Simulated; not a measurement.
Input and command of a calculation (plane waves; scalar-relativistic PAW potentials unless the input names others):

```yaml
crystal:
  lattice:
    - [4.0841721965, 0.0, 0.0]
    - [0.0, 4.0841721965, 0.0]
    - [0.0, 0.0, 2.8463947513]
  atoms:
    - { symbol: Al, position: [0.5, 0.0, 0.5] }
    - { symbol: Al, position: [0.0, 0.5, 0.5] }
    - { symbol: Cu, position: [-0.0519400319, -0.0519400319, -0.0526982422] }
basis:
  ecutwfc: 420
kpoints:
  mp_grid: { grid: [12, 12, 16] }
hamiltonian:
  xc: pbesol
scf:
  max_iter: 50
output:
  forces: true
  eigenvalues: true
  stress: true
```

```bash
dft run input.yaml --threads 2 --pin off --max-ram 5120MiB --backend cpu --events-out ev --progress --plain --runs-dir out
```

Problem. Will this input run?

Solution. The program refuses it, because of no occupation method (scf.occupations: {"method": "gaussian", "width": 0.15} → not typed). With the sound run's settings it is accepted.

Abridged log:
```
Error: YAML parse error: `scf.occupations.method` is required: fixed only where the cell keeps a band gap throughout the run, explicit beside scf.occupations.values (under evaluate: without them), else a smearing such as fermi_dirac (scf.occupations.width is optional; its entry in the input reference gives the default)
```